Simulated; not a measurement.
LaCoAsO:

```
CELL_PARAMETERS angstrom
4.10518 0.00000 0.00000
0.00000 4.10518 0.00000
0.00000 0.00000 8.24037
ATOMIC_POSITIONS crystal
La 0.50000 0.00000 0.14739
La 0.00000 0.50000 0.85261
As 0.50000 0.00000 0.63082
As 0.00000 0.50000 0.36918
Co 0.50000 0.50000 0.50000
Co 0.00000 0.00000 0.50000
O 0.50000 0.50000 0.00000
O 0.00000 0.00000 0.00000
```

The cell is a database's computed one.

```yaml
Program: an electronic-structure code
Task: single point
Functional: PBE
Potentials_or_basis: built-in PAW
Cutoff: "420 eV (not typed: the program's choice for these potentials)"
k_mesh: 7 × 7 × 4
Occupations: fermi-dirac, width 0.05 eV
Spin: collinear spin, ferromagnetic start
Starting_moments: "[0.0, 0.0, 0.0, 0.0, 2.0, 2.0, 0.0, 0.0] μB"
```

On this cell: pressure 0.8 GPa; largest force 0.626 eV/Å; net moment 1.20 μB per cell; site moments La -0.00; As -0.00; Co +0.61; O -0.00 μB; band gap on the k mesh none (metal or under the smearing width).

The same run follows on a disturbed copy (atoms moved at random, drawn with an rms of 0.05 Å):

```
La As Co O
1.0
     4.10518    0.00000    0.00000
     0.00000    4.10518    0.00000
     0.00000    0.00000    8.24037
La As Co O
2 2 2 2
Cartesian
  2.0780 -0.0237 1.2189
  -0.0454 2.0526 7.0058
  2.0614 -0.0165 5.1521
  -0.0072 2.0134 3.0544
  2.0644 2.0361 4.1497
  -0.0023 -0.0285 4.0980
  2.0733 2.0674 0.0619
  0.0655 -0.0045 0.0336
```

Question: What changes?

Answer: The energy (extrapolated to zero smearing) moves by +14.9 meV/atom; pressure 1.4 GPa; largest force 1.197 eV/Å; net moment 1.23 μB per cell; site moments La +0.00, -0.00; As +0.00; Co +0.62; O -0.00 μB; band gap on the k mesh none (metal or under the smearing width).

Forces in eV/Å, atoms in the order of the input:
```
La   0.018  0.183  0.121
La   0.419 -0.027  0.596
As  -0.130 -0.003  1.190
As   0.187  0.149 -0.720
Co  -0.159 -0.007 -0.330
Co   0.124 -0.087  0.101
O    0.005 -0.230 -0.516
O   -0.465  0.022 -0.442
```

Stress tensor (GPa, compression positive):
```
 0.18 -0.03 -0.62
-0.03  1.26  0.10
-0.62  0.10  2.65
```

Caveats: semilocal functionals often make such compounds metallic where correlation or magnetic order opens a gap, which also shifts bond lengths.

Of two timed runs behind this (PBE single point; inputs of 8 atoms), the shorter took 21 s of wall time and the longer 2.1 min, on 4 threads of AMD EPYC 7R43 (Zen 3). Launch command: `dft run input.yaml --threads 4 --pin off --max-ram 10240MiB --backend cpu --events-out ev --progress --plain --runs-dir out`. The hosts were shared with other jobs. The program was a development build.
